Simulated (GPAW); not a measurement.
TiSe2:

```
Se Ti
1.0
     3.53600    0.00000    0.00000
    -1.76800    3.06227    0.00000
     0.00000    0.00000    6.00400
Se Ti
2 1
Direct
  0.66667 0.33333 0.74480
  0.33333 0.66667 0.25520
  0.00000 0.00000 0.00000
```

* Program: GPAW 26.7.0
* Task: relaxation of cell and atoms
* Functional: PW91
* Dispersion: D3(BJ)
* Potentials or basis: PAW data sets generated in the run's folder for this functional
* Cutoff: 600 eV
* Basis: pw
* k mesh: 6 × 6 × 3
* Occupations: fermi-dirac, width 0.05 eV
* Spin: no spin polarisation

At the start: pressure -0.9 GPa; volume 21.67 Å³/atom.

Task: How do energy, volume and symmetry change on relaxing?

Result: Over 4 steps the energy falls by 2.4 meV/atom and the volume is 21.18 Å³/atom (-2.3 %); space group P-3m1 (No. 164, to 0.05 Å).

The path:
```csv
step,energy change (eV),largest force (eV/Å),pressure (GPa),volume (Å³)
1,0.0000,0.1186,-0.88,65.01
2,-0.0012,0.1110,-0.83,64.90
3,-0.0071,0.0068,-0.07,63.48
4,-0.0072,0.0128,-0.09,63.53
```

Final structure:
```
CELL_PARAMETERS angstrom
3.49487 0.00000 0.00000
-1.74744 3.02665 0.00000
0.00000 0.00000 6.00566
ATOMIC_POSITIONS crystal
Se 0.66667 0.33333 0.74098
Se 0.33333 0.66667 0.25902
Ti 0.00000 0.00000 0.00000
```

Caveat: the real-space grid changes only in steps as the cell moves.

Timing: the PW91+D3(BJ) cell relaxation behind this (3 atoms in its input) took 46 s (wall time) on one thread of Intel Xeon Platinum 8488C (Sapphire Rapids). The host was shared, so the time is rough.
